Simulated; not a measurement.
Si under changes of volume

One of the cells (14.668 Å³/atom); the others are scaled copies at fixed shape and fractional positions:

```xyz
1
Lattice="2.6205 0.0000 0.0000 -1.3103 2.2695 0.0000 0.0000 0.0000 2.4664" Properties=species:S:1:pos:R:3 pbc="T T T"
Si    0.0000    0.0000    0.0000
```

This isn't the form of Si at room conditions, which is diamond.

- Program: an electronic-structure code
- Functional: r2SCAN
- Potentials or basis: all-electron LAPW, scalar-relativistic
- Cutoff: 189 eV (chosen from the basis error)
- Basis error allowed: 0.001 eV/atom
- k mesh: 12 × 12 × 11
- Occupations: fermi-dirac, width 0.05 eV
- Spin: no spin polarisation

```tsv
volume (Å³/atom)	energy over the lowest point (meV/atom)	pressure (GPa)
13.788	?	?
14.081	17.94	7.4
14.375	7.15	4.5
14.668	1.33	1.9
14.961	0.00	-0.4
15.255	2.72	-2.5
15.548	9.07	-4.3
```

Question: What does the run at 13.788 Å³/atom give?

Answer: Energy over the lowest point 34.29 meV/atom; pressure 10.6 GPa.

Worked out: A Birch-Murnaghan fit of order 3 (a polynomial in V^(-2/3)) to the other rows has its minimum at 14.91 Å³/atom with B0 = V·E''(V) = 114 GPa and B' = 4.2 at fixed shape and positions, which overstates the stiffness. It gives 34.20 meV/atom at 13.788 Å³/atom, against the run's 34.29, and -dE/dV = 10.5 GPa, against 10.6.

Energies are extrapolated to zero smearing.

Time and hardware: 7 timed runs behind this (r2SCAN single point) took 4.6 to 6.9 s of wall time each (median 5.8 s), on one thread of AMD EPYC 7R43 (Zen 3). Launch command: `dft run input.yaml --threads 1 --pin off --max-ram 3072MiB --backend cpu --events-out ev --progress --plain --runs-dir out`. The hosts were shared with other jobs. The program was a development build.
